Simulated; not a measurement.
# InClO: energies, forces and stress near the listed structure

Aim: see how energy, forces, stress and gap of InClO answer to random distortions, swapped elements, other functionals. Nothing is relaxed unless a step says so.

Computed with an electronic-structure code (DFT PBEsol, scalar-relativistic, plane waves, PAW, unless a step's input says otherwise).

## 1. The starting structure

It takes space group Pmmn (No. 59, orthorhombic). Conventional cell: a = 3.548 Å, b = 4.100 Å, c = 8.406 Å, α = 90.00°, β = 90.00°, γ = 90.00°. Around In (site symmetry mm2) lie 4 O at 2.14 to 2.24 Å and 2 Cl at 2.53 Å. Cl (site symmetry mm2) has 2 In at 2.53 Å as nearest neighbours. O (site symmetry mm2) is surrounded by 4 In at 2.14 to 2.24 Å.

Coordinates:

```xyz
6
Lattice="3.5480 0.0000 0.0000 0.0000 4.1000 0.0000 0.0000 0.0000 8.4058" Properties=species:S:1:pos:R:3 pbc="T T T"
In    0.0000    0.0000    0.9960
In    1.7740    2.0500    7.4098
Cl    0.0000    2.0500    5.6076
Cl    1.7740    0.0000    2.7982
O     1.7740    0.0000    8.0314
O     0.0000    2.0500    0.3743
```

The structure comes from the Materials Project (structure only).

## 2. Substitution of an element: In → Sc, probe on a coarse mesh

The change: Sc takes all sites of In, and lengths are scaled by 1.054 as a first guess of the size; strain xx, yy, zz, yz, xz, xy = -1.1, -1.1, -1.1, +0.0, +0.0, +0.0 %.

input.yaml

```yaml
crystal:
  lattice:
    - [3.6992966094, 0.0, 0.0]
    - [0.0, 4.2748330776, 0.0]
    - [0.0, 0.0, 8.7641863621]
  atoms:
    - { symbol: Sc, position: [0.0, 0.0, 0.11848714] }
    - { symbol: Sc, position: [0.5, 0.5, 0.88151286] }
    - { symbol: Cl, position: [0.0, 0.5, 0.66711134] }
    - { symbol: Cl, position: [0.5, 0.0, 0.33288866] }
    - { symbol: O, position: [0.5, 0.0, 0.95546784] }
    - { symbol: O, position: [0.0, 0.5, 0.04453216] }
basis:
  ecutwfc: 420
kpoints:
  mp_grid: { grid: [6, 4, 2] }
hamiltonian:
  xc: pbesol
scf:
  occupations: { method: gaussian, width: 0.1 }
output:
  forces: true
  stress: true
  eigenvalues: true
```

Log, shortened:

```text
[...]
SCF converged after 8 iterations
Free energy (F): -7477.462057 eV
[...]
E sigma→0 (E₀):  -7477.462057 eV
Fermi energy:    3.573463 eV
[...]
--- Forces (eV/Å), atoms counted from 1 ---
  atom   1  Sc     0.00000000     0.00000000    -1.38942760
  atom   2  Sc     0.00000000     0.00000000     1.38942760
  atom   3  Cl     0.00000000     0.00000000     1.19346319
  atom   4  Cl     0.00000000     0.00000000    -1.19346319
  atom   5  O      0.00000000     0.00000000     0.67274032
  atom   6  O      0.00000000     0.00000000    -0.67274032
[...]
--- Stress (GPa, compression-positive) ---
      -14.163477       0.000000       0.000000
        0.000000     -14.972317       0.000000
        0.000000       0.000000     -12.023995
  P = ⅓ Tr σ = -13.7199 GPa (-137.199 kbar)
--- Band table (eV; the first three rows and the last of 24) ---
[...]
```

It took 10 s on 1 thread of an Arm CPU, shared host; peak memory 0.39 GiB.

## 3. One element swapped: In → Sc

Changes to input.yaml since step 2:

```diff
@@ -15,3 +15,3 @@
 kpoints:
-  mp_grid: { grid: [6, 4, 2] }
+  mp_grid: { grid: [6, 6, 4] }
 hamiltonian:
@@ -19,3 +19,3 @@
 scf:
-  occupations: { method: gaussian, width: 0.1 }
+  occupations: { method: gaussian, width: 0.02 }
 output:
```

Log, shortened:

```text
Warning: RAYON_NUM_THREADS=1 ignored (pool sized by the plan → 1); use --threads N
[...]
Pseudopotentials: kind: paw
Pseudopotential: Sc, paw, valence charge 11, recommended cutoff 420 eV (normal), Sc.paw
Pseudopotential: Cl, paw, valence charge 7, recommended cutoff 420 eV (normal), Cl.paw
Pseudopotential: O, paw, valence charge 6, recommended cutoff 420 eV (normal), O.paw
Functional definition: PBEsol
[...]
Crystal: 6 atoms, lattice volume = 138.596 Å³
Basis set: ecut = 420 eV, 2719 PW (Γ), exchange–correlation on 50×60×120 points (8 copies of the dense FFT grid, shifted against one another)
Bands: 30, of which v1, the nominal top of the filled ones, is band 24 counted from 1 (23 counted from 0)
Symmetry: 8 space group operations
Space group: Pmmn (ITA 59), of the structure as read, at distance tolerance 5.2e-5 Å
k-points: 48 of 144
[...]
SCF iter   1: F=—  HF=-7477.484428 eV  |F-HF|=—  |Δ(HF+E_count)|=         —  Δρ=9.01e-3  dr2=1.04e-1  ethr=1.77e-3  ⟨swp⟩=5.1  Hψ=5928  notcnv=0
[...]
SCF iter   8: F=-7477.462253 eV  HF=-7477.462253 eV  |F-HF|=1.25e-8  |Δ(HF+E_count)|=   6.35e-8  Δρ=1.94e-6  dr2=8.74e-9  ethr=2.08e-10  ⟨swp⟩=7.1  Hψ=5130  notcnv=0
[...]
SCF converged after 8 iterations
Free energy (F): -7477.462253 eV
[...]
E sigma→0 (E₀):  -7477.462253 eV
Fermi energy:    3.574266 eV
[...]
--- Forces (eV/Å), atoms counted from 1 ---
  atom   1  Sc     0.00000000     0.00000000    -1.38871147
  atom   2  Sc     0.00000000     0.00000000     1.38871147
  atom   3  Cl     0.00000000     0.00000000     1.19345595
  atom   4  Cl     0.00000000     0.00000000    -1.19345595
  atom   5  O      0.00000000     0.00000000     0.67343765
  atom   6  O      0.00000000     0.00000000    -0.67343765
[...]
--- Stress (GPa, compression-positive) ---
      -14.162353       0.000000       0.000000
        0.000000     -14.977672       0.000000
        0.000000       0.000000     -12.023002
  P = ⅓ Tr σ = -13.7210 GPa (-137.210 kbar)
--- Band table (eV; the first three rows and the last of 48) ---
[...]
```

Wall time 20 s (1 thread of an Arm CPU, shared host); peak memory 0.45 GiB.

## 4. All atoms moved at random

Against the listed cell: strain xx, yy, zz, yz, xz, xy = +5.2, +3.7, +5.5, -2.0, -1.2, -1.6 %; atoms moved by 0.03 Å root mean square, at most 0.04 Å.

input.yaml

```yaml
crystal:
  lattice:
    - [3.7309108514, -0.0566617339, -0.0437114942]
    - [-0.065477165, 4.252038713, -0.0820002066]
    - [-0.1035590604, -0.1681153578, 8.8654793359]
  atoms:
    - { symbol: In, position: [-0.0057581559, -0.0077707121, 0.1203073187] }
    - { symbol: In, position: [0.5065698784, 0.5038097465, 0.8803017868] }
    - { symbol: Cl, position: [0.0021561377, 0.5043780377, 0.6706505764] }
    - { symbol: Cl, position: [0.4995180398, -0.0038975512, 0.333695249] }
    - { symbol: O, position: [0.4979312352, 0.00347804, 0.951972621] }
    - { symbol: O, position: [-0.0004143167, 0.500002439, 0.043072448] }
basis:
  ecutwfc: 420
kpoints:
  mp_grid: { grid: [8, 8, 4] }
hamiltonian:
  xc: pbesol
scf:
  occupations: { method: gaussian, width: 0.02 }
output:
  forces: true
  stress: true
  eigenvalues: true
```

Log, shortened:

```text
Warning: RAYON_NUM_THREADS=1 ignored (pool sized by the plan → 1); use --threads N
[...]
[... 1 set-up line as earlier in the session ...]
Pseudopotential: In, paw, valence charge 13, recommended cutoff 420 eV (normal), In.paw
[... 3 set-up lines as earlier in the session ...]
[...]
Crystal: 6 atoms, lattice volume = 140.537 Å³
Basis set: ecut = 420 eV, 2743 PW (Γ), exchange–correlation on 50×60×120 points (8 copies of the dense FFT grid, shifted against one another)
Bands: 32, of which v1, the nominal top of the filled ones, is band 26 counted from 1 (25 counted from 0)
Symmetry: 1 space group operations
Space group: P1 (ITA 1), of the structure as read, at distance tolerance 5.2e-5 Å
k-points: 132 of 256 (time reversal used)
[...]
SCF iter   1: F=—  HF=-14296.862793 eV  |F-HF|=—  |Δ(HF+E_count)|=         —  Δρ=9.54e-3  dr2=1.20e-1  ethr=1.77e-3  ⟨swp⟩=6.6  Hψ=18043  notcnv=0  defer=1
[...]
SCF iter   8: F=-14296.830448 eV  HF=-14296.830448 eV  |F-HF|=9.74e-8  |Δ(HF+E_count)|=   1.78e-6  Δρ=4.65e-6  dr2=5.64e-8  ethr=1.92e-10  ⟨swp⟩=7.8  Hψ=19410  notcnv=0
[...]
SCF converged after 8 iterations
Free energy (F): -14296.830448 eV
[...]
E sigma→0 (E₀):  -14296.830448 eV
Fermi energy:    3.243133 eV
[...]
--- Forces (eV/Å), atoms counted from 1 ---
  atom   1  In     0.08028716     0.44688870    -0.63080585
  atom   2  In    -0.11272264    -0.28622492     0.46991794
  atom   3  Cl    -0.00908100    -0.06900132     0.85620985
  atom   4  Cl    -0.00156052     0.06388042    -1.07004665
  atom   5  O      0.04968225    -0.09443086     0.64926514
  atom   6  O     -0.00660602    -0.06110701    -0.27451356
[...]
--- Stress (GPa, compression-positive) ---
      -10.049908       1.245900       0.338168
        1.245900      -8.373279       1.511398
        0.338168       1.511398      -8.336481
  P = ⅓ Tr σ = -8.9199 GPa (-89.199 kbar)
--- Band table (eV; the first three rows and the last of 132) ---
[...]
```

It took 94 s on 1 thread of an Arm CPU, shared host; peak memory 0.64 GiB.

Sizes of the forces (eV/Å): In1 0.78, In2 0.56, Cl3 0.86, Cl4 1.07, O5 0.66, O6 0.28.

## 5. Functional and cell changed: r2SCAN

Against the listed cell: strain xx, yy, zz, yz, xz, xy = +1.7, +0.1, +0.3, +0.0, +0.0, +0.0 %; atoms moved by 0.03 Å root mean square, at most 0.04 Å.

input.yaml

```yaml
crystal:
  lattice:
    - [3.6069078708, 0.0, 0.0]
    - [0.0, 4.1027573369, 0.0]
    - [0.0, 0.0, 8.4269504251]
  atoms:
    - { symbol: In, position: [0.0, 0.0, 0.1214028779] }
    - { symbol: In, position: [0.5, 0.5, 0.8785971221] }
    - { symbol: Cl, position: [0.0, 0.5, 0.6627402189] }
    - { symbol: Cl, position: [0.5, 0.0, 0.3372597811] }
    - { symbol: O, position: [0.5, 0.0, 0.9587243079] }
    - { symbol: O, position: [0.0, 0.5, 0.0412756921] }
basis:
  ecutwfc: 500
kpoints:
  mp_grid: { grid: [8, 8, 4] }
hamiltonian:
  xc: r2scan
scf:
  occupations: { method: gaussian, width: 0.02 }
output:
  forces: true
  stress: true
  eigenvalues: true
```

Log, shortened:

```text
Warning: RAYON_NUM_THREADS=1 ignored (pool sized by the plan → 1); use --threads N
[...]
[... 1 set-up line as earlier in the session ...]
Pseudopotential: In, paw, valence charge 13, recommended cutoff 500 eV (meta_gga), In.paw
Pseudopotential: Cl, paw, valence charge 7, recommended cutoff 500 eV (meta_gga), Cl.paw
Pseudopotential: O, paw, valence charge 6, recommended cutoff 500 eV (meta_gga), O.paw
Functional definition: r2SCAN
[...]
Crystal: 6 atoms, lattice volume = 124.704 Å³
Basis set: ecut = 500 eV, 3173 PW (Γ), exchange–correlation on 108×120×256 points (64 copies of the dense FFT grid, shifted against one another)
Bands: 32, of which v1, the nominal top of the filled ones, is band 26 counted from 1 (25 counted from 0)
[... 1 set-up line as earlier in the session ...]
Space group: Pmmn (ITA 59), of the structure as read, at distance tolerance 5.0e-5 Å
k-points: 75 of 256
[...]
SCF iter   7: F=-14532.556754 eV  HF=-14532.556754 eV  |F-HF|=2.82e-8  |Δ(HF+E_count)|=   3.51e-7  Δρ=5.68e-6  dr2=5.17e-8  dr2_τ=2.36e-9  ethr=1.92e-10  ⟨swp⟩=9.8  Hψ=11033  notcnv=0
[...]
SCF converged after 7 iterations
Free energy (F): -14532.556754 eV
[...]
E sigma→0 (E₀):  -14532.556754 eV
Fermi energy:    4.801162 eV
[...]
--- Forces (eV/Å), atoms counted from 1 ---
  atom   1  In     0.00000000    -0.00000000    -0.28937861
  atom   2  In     0.00000000     0.00000000     0.28937861
  atom   3  Cl     0.00000000     0.00000000     0.29641377
  atom   4  Cl     0.00000000    -0.00000000    -0.29641377
  atom   5  O      0.00000000    -0.00000000    -0.01264797
  atom   6  O      0.00000000     0.00000000     0.01264797
[...]
--- Stress (GPa, compression-positive) ---
       -3.621260       0.000000      -0.000000
        0.000000      -2.735839      -0.000000
       -0.000000      -0.000000      -2.863792
  P = ⅓ Tr σ = -3.0736 GPa (-30.736 kbar)
--- Band table (eV; the first three rows and the last of 75) ---
[...]
```

Run time: 74 s. Hardware: 1 thread of an Arm CPU, shared host; peak memory 0.73 GiB.

## 6. Substitution of an element: In → Al, probe on a coarse mesh

The change: Al takes all sites of In, and lengths are scaled by 0.959 as a first guess of the size; strain xx, yy, zz, yz, xz, xy = +9.2, +1.3, -0.8, +0.0, +0.0, +0.0 %; atoms moved by 0.03 Å root mean square, at most 0.05 Å.

input.yaml

```yaml
crystal:
  lattice:
    - [3.7183126659, 0.0, 0.0]
    - [0.0, 3.9836331503, 0.0]
    - [0.0, 0.0, 7.9997624678]
  atoms:
    - { symbol: Al, position: [0.0, 0.0, 0.1239926588] }
    - { symbol: Al, position: [0.5, 0.5, 0.8760073412] }
    - { symbol: Cl, position: [0.0, 0.5, 0.6655440701] }
    - { symbol: Cl, position: [0.5, 0.0, 0.3344559299] }
    - { symbol: O, position: [0.5, 0.0, 0.9578014505] }
    - { symbol: O, position: [0.0, 0.5, 0.0421985495] }
basis:
  ecutwfc: 420
kpoints:
  mp_grid: { grid: [6, 4, 2] }
hamiltonian:
  xc: pbesol
scf:
  occupations: { method: gaussian, width: 0.1 }
output:
  forces: true
  stress: true
  eigenvalues: true
```

Log, shortened:

```text
[...]
SCF converged after 7 iterations
Free energy (F): -4298.458081 eV
[...]
E sigma→0 (E₀):  -4298.458081 eV
Fermi energy:    2.723879 eV
[...]
--- Forces (eV/Å), atoms counted from 1 ---
  atom   1  Al     0.00000000     0.00000000    -1.89511615
  atom   2  Al     0.00000000     0.00000000     1.89511615
  atom   3  Cl     0.00000000     0.00000000     1.12208524
  atom   4  Cl     0.00000000     0.00000000    -1.12208524
  atom   5  O      0.00000000     0.00000000    -0.24422292
  atom   6  O      0.00000000     0.00000000     0.24422292
[...]
--- Stress (GPa, compression-positive) ---
      -24.336310       0.000000       0.000000
        0.000000     -22.839449       0.000000
        0.000000       0.000000     -12.749893
  P = ⅓ Tr σ = -19.9752 GPa (-199.752 kbar)
--- Band table (eV; the first three rows and the last of 24) ---
  k-point 0: bands = ["-15.1871", "-13.7584", "-12.0915", "-11.9769", "-2.3229", "-2.3088", "-1.3544", "-1.3078", "0.0023", "0.0670", "0.1910", "0.3867", "0.5870", "0.9440", "1.2088", "1.4112", "4.0341", "5.7111", "7.6813", "7.8863", "10.1021"]
[...]
```

Wall time 6.7 s (1 thread of an Arm CPU, shared host); peak memory 0.35 GiB.

## 7. One element swapped: In → Al

Changes to input.yaml since step 6:

```diff
@@ -15,3 +15,3 @@
 kpoints:
-  mp_grid: { grid: [6, 4, 2] }
+  mp_grid: { grid: [6, 6, 4] }
 hamiltonian:
@@ -19,3 +19,3 @@
 scf:
-  occupations: { method: gaussian, width: 0.1 }
+  occupations: { method: gaussian, width: 0.02 }
 output:
```

Log, shortened:

```text
Warning: RAYON_NUM_THREADS=1 ignored (pool sized by the plan → 1); use --threads N
[...]
[... 1 set-up line as earlier in the session ...]
Pseudopotential: Al, paw, valence charge 3, recommended cutoff 420 eV (normal), Al.paw
[... 3 set-up lines as earlier in the session ...]
[...]
Crystal: 6 atoms, lattice volume = 118.496 Å³
Basis set: ecut = 420 eV, 2311 PW (Γ), exchange–correlation on 50×54×108 points (8 copies of the dense FFT grid, shifted against one another)
Bands: 22, of which v1, the nominal top of the filled ones, is band 16 counted from 1 (15 counted from 0)
[... 1 set-up line as earlier in the session ...]
Space group: Pmmn (ITA 59), of the structure as read, at distance tolerance 4.9e-5 Å
k-points: 48 of 144
[...]
SCF converged after 7 iterations
Free energy (F): -4298.459065 eV
[...]
E sigma→0 (E₀):  -4298.459065 eV
Fermi energy:    2.722323 eV
[...]
--- Forces (eV/Å), atoms counted from 1 ---
  atom   1  Al     0.00000000     0.00000000    -1.89481174
  atom   2  Al     0.00000000     0.00000000     1.89481174
  atom   3  Cl     0.00000000     0.00000000     1.12154504
  atom   4  Cl     0.00000000     0.00000000    -1.12154504
  atom   5  O      0.00000000     0.00000000    -0.24341957
  atom   6  O      0.00000000     0.00000000     0.24341957
[...]
--- Stress (GPa, compression-positive) ---
      -24.331425       0.000000       0.000000
        0.000000     -22.843537       0.000000
        0.000000       0.000000     -12.756774
  P = ⅓ Tr σ = -19.9772 GPa (-199.772 kbar)
--- Band table (eV; the first three rows and the last of 48) ---
  k-point 0: bands = ["-15.1876", "-13.7589", "-12.0919", "-11.9773", "-2.3233", "-2.3093", "-1.3548", "-1.3081", "0.0020", "0.0667", "0.1905", "0.3863", "0.5866", "0.9436", "1.2083", "1.4107", "4.0339", "5.7109", "7.6811", "7.8861", "10.1019"]
[...]
```

It took 13 s on 1 thread of an Arm CPU, shared host; peak memory 0.38 GiB.

## 8. Summary of results

| step | case | energy (meV/atom) | pressure (GPa) | largest force (eV/Å) | gap on the mesh (eV) |
| --- | --- | --- | --- | --- | --- |
|  | listed cell, run earlier | 0 | -0.5 | 0.08 | 2.46 |
| 3 | one element swapped: In → Sc | n/a | -13.7 | 1.39 | 3.67 |
| 4 | all atoms moved at random | +114.9 | -8.9 | 1.07 | 1.61 |
| 5 | functional and cell changed: r2SCAN | n/a | -3.1 | 0.30 | 2.79 |
| 7 | one element swapped: In → Al | n/a | -20.0 | 1.89 | 2.62 |

Energies are counted from the listed cell, with the smearing taken to zero. Other atoms or functionals have another zero of energy (n/a). 

At the listed geometry the pressure is -0.5 GPa and the largest force 0.08 eV/Å: not this functional's equilibrium. No comparable point lies below the listed cell.
